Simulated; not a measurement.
The system is FeAs2 (Lollingite).

```xyz
6
Lattice="5.3012 0.0000 0.0000 0.0000 5.9858 0.0000 0.0000 0.0000 2.8822" Properties=species:S:1:pos:R:3 pbc="T T T"
As    1.7160    5.1622    1.4411
As    3.5852    0.8236    1.4411
As    4.3666    3.8165    0.0000
As    0.9346    2.1693    0.0000
Fe    2.6506    2.9929    1.4411
Fe    0.0000    0.0000    0.0000
```

Base run:

| Item | Value |
| --- | --- |
| Program | unnamed code |
| Functional | PBE |
| Potentials or basis | built-in PAW |
| Cutoff | 420 eV (not typed: the program's choice for these potentials) |
| k mesh | 4 × 4 × 8 |
| Occupations | fermi-dirac, width 0.05 eV |
| Spin | collinear spin, ferromagnetic start |
| Starting moments | [0.0, 0.0, 0.0, 0.0, 3.0, 3.0] μB |
| Fixed moment | 6 μB |

Its results: pressure 19.1 GPa; site moments As +0.10; Fe +2.49 μB; largest force 0.353 eV/Å.

Q: The run is repeated on the same cell with these changes: fixed moment from 6 μB to 7.5 μB; moments at the start from [0.0, 0.0, 0.0, 0.0, 3.0, 3.0] to [0.0, 0.0, 0.0, 0.0, 3.75, 3.75]. What comes out?

A: Pressure 25.3 GPa; site moments As +0.18; Fe +2.85 μB; largest force 0.666 eV/Å.

Caveats: the total moment is fixed, so each spin has its own Fermi level; only a ferromagnetic start was run, and an antiferromagnetic order may lie lower in energy; the thresholds are loose for stress.

Timing: of two timed runs behind this (PBE single point; inputs of 6 atoms), the shorter needed 12 s of wall time and the longer 14 s, on 2 threads of Intel Xeon Platinum 8488C (Sapphire Rapids). Launch command: `dft run input.yaml --threads 2 --pin off --max-ram 5632MiB --backend cpu --events-out ev --progress --plain --runs-dir out`. The hosts were shared, and the program was a development build.
